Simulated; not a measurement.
## B2Ru, vacancy hop by nudged elastic band

The input file (plane waves):

```yaml
crystal:
  lattice:
    - [4.658359, 0.0, 0.0]
    - [0.0, 5.74648, 0.0]
    - [0.0, 0.0, 8.113268]
  atoms:
    - { symbol: B, position: [0.05935496, 0.12054865, 0.31639789] }
    - { symbol: B, position: [0.4346618, 0.12367846, 0.31845633] }
    - { symbol: B, position: [0.55585782, 0.37663536, 0.17774721] }
    - { symbol: B, position: [0.93242902, 0.36941234, 0.17779477] }
    - { symbol: Ru, position: [0.24943237, 0.1233804, 0.07497879] }
    - { symbol: Ru, position: [0.75865619, 0.37217006, 0.41921112] }
    - { symbol: B, position: [0.05348047, 0.12875429, 0.81723632] }
    - { symbol: B, position: [0.44301752, 0.12519422, 0.81878362] }
    - { symbol: B, position: [0.55088417, 0.37487952, 0.68375625] }
    - { symbol: B, position: [0.94128935, 0.37811905, 0.68147662] }
    - { symbol: Ru, position: [0.25236834, 0.13008672, 0.57000888] }
    - { symbol: Ru, position: [0.74860568, 0.37969261, 0.92145788] }
    - { symbol: B, position: [0.0639558, 0.62942692, 0.3196307] }
    - { symbol: B, position: [0.44279377, 0.62868743, 0.31808366] }
    - { symbol: B, position: [0.56367884, 0.874405, 0.17726915] }
    - { symbol: B, position: [0.94482996, 0.87199249, 0.17996481] }
    - { symbol: Ru, position: [0.25168897, 0.62703012, 0.07657827] }
    - { symbol: Ru, position: [0.74559757, 0.87013419, 0.42180507] }
    - { symbol: B, position: [0.05531629, 0.62100097, 0.82242104] }
    - { symbol: B, position: [0.55727147, 0.87627818, 0.68409797] }
    - { symbol: B, position: [0.94486265, 0.87696676, 0.68135812] }
    - { symbol: Ru, position: [0.25237482, 0.62653565, 0.574391] }
    - { symbol: Ru, position: [0.75417437, 0.87130349, 0.92324437] }
kpoints:
  mp_grid: { grid: [3, 3, 2] }
magnetization:
  spin_polarized: false
scf:
  occupations: { method: gaussian, width: 0.1 }
hamiltonian:
  pseudopotentials: { kind: paw }
  xc: pbe
basis:
  ecutwfc: 420
neb:
  images: 3
  relax_end_points: true
  climbing: true
  f_tol: 0.05
  max_iterations: 40
  order_check: false
  final_atoms:
    - { symbol: B, position: [0.05935496, 0.12054865, 0.31639789] }
    - { symbol: B, position: [0.4346618, 0.12367846, 0.31845633] }
    - { symbol: B, position: [0.55585782, 0.37663536, 0.17774721] }
    - { symbol: B, position: [0.93242902, 0.36941234, 0.17779477] }
    - { symbol: Ru, position: [0.24943237, 0.1233804, 0.07497879] }
    - { symbol: Ru, position: [0.75865619, 0.37217006, 0.41921112] }
    - { symbol: B, position: [0.05348047, 0.12875429, 0.81723632] }
    - { symbol: B, position: [0.44301752, 0.12519422, 0.81878362] }
    - { symbol: B, position: [0.55088417, 0.37487952, 0.68375625] }
    - { symbol: B, position: [0.94128935, 0.37811905, 0.68147662] }
    - { symbol: Ru, position: [0.25236834, 0.13008672, 0.57000888] }
    - { symbol: Ru, position: [0.74860568, 0.37969261, 0.92145788] }
    - { symbol: B, position: [0.0639558, 0.62942692, 0.3196307] }
    - { symbol: B, position: [0.44279377, 0.62868743, 0.31808366] }
    - { symbol: B, position: [0.56367884, 0.874405, 0.17726915] }
    - { symbol: B, position: [0.94482996, 0.87199249, 0.17996481] }
    - { symbol: Ru, position: [0.25168897, 0.62703012, 0.07657827] }
    - { symbol: Ru, position: [0.74559757, 0.87013419, 0.42180507] }
    - { symbol: B, position: [0.44065114, 0.6203292, 0.82054511] }
    - { symbol: B, position: [0.55727147, 0.87627818, 0.68409797] }
    - { symbol: B, position: [0.94486265, 0.87696676, 0.68135812] }
    - { symbol: Ru, position: [0.25237482, 0.62653565, 0.574391] }
    - { symbol: Ru, position: [0.75417437, 0.87130349, 0.92324437] }
```

The command:

```bash
dft run input.yaml --threads 4 --pin off --max-ram 8192MiB --backend cpu --events-out ev --progress --plain --runs-dir out
```

Origin of the cell: a database entry, scaled a little.

The cell is 1×2×2 cells of B2Ru with one B taken out; atom 19 (B) hops into the empty site, 1.79 Å away before the end points are relaxed. All atoms were shaken by about 0.02 Å first.

Output (shortened):

```
Warning: neb: disabling space-group detection — the band's intermediate images generally break the endpoint symmetry, so no spatial operation reduces the k-mesh or symmetrises the density, ex […]
Pseudopotentials: kind: paw
Pseudopotential: B, paw, valence charge 3, recommended cutoff 420 eV (normal), B.paw
Pseudopotential: Ru, paw, valence charge 16, recommended cutoff 420 eV (normal), Ru.paw
Functional definition: PBE
  exchange = pbe_x(kappa = kappa, mu = beta*pi^2/3)
  correlation = pbe_c(beta = beta)
parallel-image band execution: 3 concurrent image workers
NEB image 0
Crystal: 23 atoms, lattice volume = 217.185 Å³
Basis set: ecut = 420 eV, 4275 PW (Γ), exchange–correlation on 64×80×120 points (8 copies of the dense FFT grid, shifted against one another)
Bands: 110, of which v1, the nominal top of the filled ones, is band 87 counted from 1 (86 counted from 0)
[… 6 lines left out …]
Initial density: superposition of atomic densities (neutral atoms: chi_scale 0, normalization atom), corrected by the library's trained network
Functional: x = pbe(κ = 0.804, μ = 0.219515), c = pbe(β = 0.066725)
SCF iter   1: F=—  HF=-49373.307741 eV  Δρ=9.14e-3  dr2=1.43e-1  defer=35
SCF iter   2: F=—  HF=-49373.296129 eV  Δρ=4.82e-3  dr2=4.57e-2  defer=38
SCF iter   3: F=—  HF=-49373.290851 eV  Δρ=6.13e-4  dr2=1.38e-3  defer=38
SCF iter   4: F=—  HF=-49373.290660 eV  Δρ=1.43e-4  dr2=1.63e-4  defer=38
SCF iter   5: F=—  HF=-49373.290646 eV  Δρ=4.51e-5  dr2=1.54e-5  defer=38
SCF iter   6: F=—  HF=-49373.290801 eV  Δρ=1.35e-5  dr2=1.03e-6  defer=39
SCF iter   7: F=-49373.290801 eV  HF=-49373.290801 eV  Δρ=4.58e-6  dr2=8.96e-8
NEB iter   1: max|band force component| = 6.207e-1 eV/Å  barrier→ = 1.0824 eV  barrier← = 1.0824 eV  Δτ_max = 0.0192 Å  (53 SCF iters)
NEB iter   2: max|band force component| = 1.851e-1 eV/Å  barrier→ = 1.0605 eV  barrier← = 1.0605 eV  CI = image 2  Δτ_max = 0.0107 Å  (18 SCF iters)
NEB iter   3: max|band force component| = 4.584e-2 eV/Å  barrier→ = 1.0564 eV  barrier← = 1.0563 eV  CI = image 2  Δτ_max = 0.0000 Å  (18 SCF iters)
--- NEB band (5 images, 3 band iterations, 89 SCF iterations, 81 more in tests of the images' electronic states and relaxations of end points) ---
  forward barrier  = 1.056351 eV
  backward barrier = 1.056349 eV
  lagrangian_above_aufbau_ev (what the smearing adds, to first order; not taken off the barriers): saddle image -0.010674 eV, end points -0.021190 and -0.021194 eV
  climbing image's point = of an order that was not read
  energies are F+E_penalty+E_count in eV, relative to image 0
  image     s (Å)  Δ vs image 0  max|band force component| (eV/Å)
      0    0.0000      0.000000                                 —
      1    0.4751      0.528369                          4.307e-2
  *   2    0.9503      1.056351                          4.584e-2
      3    1.4255      0.528360                          4.295e-2
      4    1.9006      0.000002                                 —
```

The converged band:

| image | path over all atoms (Å) | ΔF (eV) | B x | y | z (Å) |
| --- | --- | --- | --- | --- | --- |
| 0 | 0.00 | 0.000 | 0.21 | 3.59 | 6.63 |
| 1 | 0.48 | 0.528 | 0.69 | 3.59 | 6.65 |
| 2 | 0.95 | 1.056 | 1.16 | 3.59 | 6.65 |
| 3 | 1.43 | 0.528 | 1.64 | 3.59 | 6.65 |
| 4 | 1.90 | 0.000 | 2.12 | 3.59 | 6.63 |

Highest image (2), forces in eV/Å:

```xyz
23
Lattice="4.658 0.000 0.000 0.000 5.746 0.000 0.000 0.000 8.113" Properties=species:S:1:pos:R:3:forces:R:3 pbc="T T T" image=2
B     0.246    0.719    2.563    0.032    0.000   -0.005
B     2.083    0.719    2.563   -0.031    0.000   -0.005
B     2.585    2.168    1.458    0.022   -0.003   -0.015
B     4.402    2.168    1.458   -0.022   -0.003   -0.015
Ru    1.164    0.719    0.575    0.000    0.000    0.014
Ru    3.494    2.159    3.451    0.000   -0.017    0.003
B     0.219    0.719    6.602    0.008    0.000    0.012
B     2.110    0.719    6.602   -0.008    0.000    0.012
B     2.563    2.223    5.561    0.018   -0.005   -0.011
B     4.424    2.223    5.561   -0.018   -0.005   -0.011
Ru    1.164    0.719    4.649    0.000    0.000    0.025
Ru    3.494    2.133    7.517    0.000   -0.042    0.003
B     0.240    3.592    2.557    0.025    0.000    0.009
B     2.089    3.592    2.557   -0.025    0.000    0.009
B     2.585    5.015    1.458    0.022    0.003   -0.015
B     4.402    5.015    1.458   -0.022    0.003   -0.015
Ru    1.164    3.592    0.585    0.000    0.000    0.046
Ru    3.494    5.024    3.451    0.000    0.017    0.003
B     1.164    3.592    6.646    0.000    0.000   -0.022
B     2.563    4.961    5.561    0.018    0.005   -0.011
B     4.424    4.961    5.561   -0.018    0.005   -0.011
Ru    1.164    3.592    4.598    0.000    0.000   -0.001
Ru    3.494    5.051    7.517    0.000    0.042    0.003
```

Barrier of this path: 1.06 eV forwards, 1.06 eV backwards, after 3 band iterations.

Caveats: no moments, though an odd count or open d shells may carry them; the k mesh is coarse if the cell is a metal; a small cell with a neutral vacancy and no spin, whose shape can make like sites unlike; the cell is held at a rescaled volume, and strain moves barriers; the hop was drawn among near neighbours and need not be the easiest path; few images and a loose tolerance, and neither the top nor the ends were tested for their order.

Time: 3.2 min on 4 threads of Arm Neoverse V1, on a shared host, peak memory 1.4 GiB, from the program's own first density.
